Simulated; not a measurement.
**Charge transition levels of the Se on the As site in AlAs, term by term**

Method: DFT PBE, scalar-relativistic, plane waves, PAW. Run with 420 eV cutoff, 2×2×2 k-mesh, shifted by half a step, Gaussian smearing of 0.01 eV, collinear spin in charge 0 alone.

Host crystal, relaxed:

```
Al As
1.0
     0.00000    2.86396    2.86396
     2.86396    0.00000    2.86396
     2.86396    2.86396    0.00000
Al As
1 1
Direct
  0.00000 0.00000 0.00000
  0.75000 0.75000 0.75000
```

The Se on the As site was set at (0.750, 0.750, 0.750) of the host cell, in a supercell of 32 sites (752 Å³), relaxed at fixed cell in each charge q, from a start with the atoms near it displaced at random. The host's Kohn–Sham gap is 1.50 eV and its static dielectric constant 11.6 (mean). For each charge: the supercell's free energy over the neutral one with q electrons exchanged at the valence band top, F(q) − F(0) + qE_v; the image-charge term; and the term that aligns the potential far from the defect with the host's.

```csv
q,F(q) − F(0) + qE_v (eV),image charge (eV),alignment (eV)
+1,-1.776,0.198,0.009
0,0.000,0.000,0.000
-1,1.896,0.198,-0.072
```

Add the terms and find the levels between neighbouring charges, ε(q/q′) = [A(q′) − A(q)]/(q − q′), with and without the two corrections.

A(q): -1.569 eV for +1, 0.000 eV for 0, 2.022 eV for -1.
```json
{"level": "(+1/0)", "corrected (eV over E_v)": "1.57", "uncorrected (eV)": "1.78"}
{"level": "(0/-1)", "corrected (eV over E_v)": "2.02", "uncorrected (eV)": "1.90"}
```

As a check, a point charge in a simple cubic cell of this volume has q²αe²/(2εL) = 0.194 q² eV (e² = 14.40 eV Å, α = 2.837, L = 9.09 Å); the shape of the real cell can change it somewhat. The term grows as q², so it pushes donor levels down and acceptor levels up. The program doubts the alignment for q = +1, -1, so levels beside it are uncertain by about that term.

Which of these charges is lowest with the Fermi level at the valence band top, at mid-gap and at the conduction band bottom?

The line A(q) + qE_F that lies lowest gives the charge: +1 at E_F = 0.00 eV, +1 at E_F = 0.75 eV, +1 at E_F = 1.50 eV. (+1/0) and (0/-1) fall outside this Kohn–Sham gap, so the change of charge isn't reached within it; the real gap is usually wider and may hold a localised level, while a level that comes from a carrier in the host's bands only marks the band edge and moves with it. In charge 0 the cell has partly filled levels, from a carrier spread over the host's bands, a defect level that the small cell broadens into a band, or a degenerate defect level, so the levels beside it are doubtful. In charge 0 the extra carrier may sit in the host's bands, sampled away from their edge; a term of -0.06 eV would put the level beside it at that edge (it also undoes corrections that don't apply to a spread carrier) and isn't included above. In charge -1 the extra carrier may sit in the host's bands, sampled away from their edge; a term of -0.50 eV would put the level beside it at that edge (it also undoes corrections that don't apply to a spread carrier) and isn't included above. Charges beyond those computed could lie lower near the band edges.

The neutral defect forms at 0.56 eV with atoms taken from and returned to the elements. What are the formation energies at those three Fermi levels, and what share of sites would hold the defect at 1200 K with E_F at mid-gap, if the host still stood at that temperature?

E_f = E_f(0) + A(q) + qE_F = -1.01, -0.26, 0.50 eV. With E_f this low the dilute formula fails: the defect would form in large numbers and pin the Fermi level, or these chemical potentials lie outside the host's range of stability. Both elements stand at their elemental potentials, a limit that the host or competing compounds often put out of reach. The small cell and the narrow Kohn–Sham gap leave errors of tenths of an eV or more.

Time and hardware: 7 of the runs behind this took 1.9 s to 3.5 min of wall time each (median 16 s), on 1 to 4 threads of Arm Neoverse V1 or Arm Neoverse V2 (where recorded). Among them: PBE single point, 13 s on 4 threads; PBE relaxation (3 runs), 74 s to 3.5 min each on 4 threads. Launch command of the longest: `dft run input.yaml --threads 4 --pin off --max-ram 10240MiB --backend cpu --events-out ev --progress --plain --runs-dir out`. Each time covers all that its run computed. Some machines were shared with other jobs. The program was a development build.
